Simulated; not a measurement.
# AlGa3N4: a faulty run and its cure

Someone meant to compute AlGa3N4 with PBE, plane waves and PAW and wrote this input.

```yaml
crystal:
  lattice:
    - [4.47168536, 0.0, 0.0]
    - [0.0, 4.47168536, 0.0]
    - [0.0, 0.0, 4.47168536]
  atoms:
    - { symbol: Al, position: [0.0, 0.0, 0.0] }
    - { symbol: Ga, position: [0.5, 0.5, 0.0] }
    - { symbol: Ga, position: [0.5, 0.0, 0.5] }
    - { symbol: Ga, position: [0.0, 0.5, 0.5] }
    - { symbol: "N", position: [0.75571442, 0.75571442, 0.24428558] }
    - { symbol: "N", position: [0.75571442, 0.24428558, 0.75571442] }
    - { symbol: "N", position: [0.24428558, 0.75571442, 0.75571442] }
    - { symbol: "N", position: [0.24428558, 0.24428558, 0.24428558] }
basis:
  ecutwfc: 420
kpoints:
  mp_grid: { grid: [6, 6, 6] }
hamiltonian:
  xc: hse
scf:
  occupations: { method: gaussian, width: 0.02 }
output:
  forces: true
  stress: true
  eigenvalues: true
```

Command:

```bash
dft run input.yaml --threads 2 --pin off --max-ram 5120MiB --backend cpu --events-out ev --progress --plain --runs-dir out
```

Output, shortened:

```text
Error: YAML parse error: error: line 20 column 7: hamiltonian.xc: unknown variant `hse`, expected one of `lda`, `lda-pw`, `pw92`, `pbe`, `pbesol`, `rpbe`, `revpbe`, `blyp`, `pbe0`, `revpbe0`, `b3lyp`, `b3lyp5`, `hse06`, `wpbeh`, `hiss`, `lc_wpbe`, `cam_b3lyp`, `hf`, `r2scan`, `r2scanh`, `r2scan0`, `r2scan50`
  --> <input>:20:7
   |
18 |   mp_grid: { grid: [6, 6, 6] }
19 | hamiltonian:
20 |   xc: hse
   |       ^ hamiltonian.xc: unknown variant `hse`, expected one of `lda`, `lda-pw`, `pw92`, `pbe`, `pbesol`, `rpbe`, `revpbe`, `blyp`, `pbe0`, `revpbe0`, `b3lyp`, `b3lyp5`, `hse06`, `wpbeh`, `hiss`, `lc_wpbe`, `cam_b3lyp`, `hf`, `r2scan`, `r2scanh`, `r2scan0`, `r2scan50`
21 | scf:
22 |   occupations: { method: gaussian, width: 0.02 }
   |
```

Problem. Name the fault and the cure.

Solution. The fault is a functional's name that the program doesn't know. The name isn't in the program's list. The cure is a listed name.

Mended input, as a difference:

```diff
 hamiltonian:
-  xc: hse
+  xc: pbe
```

The mended run converges, with a largest force of 0.005 eV/Å, a pressure of 4.99 GPa.

Time of the mended run: 4.6 s on 2 threads of Intel(R) Xeon(R) Processor @ 2.70GHz, on a shared host, peak memory 0.38 GiB.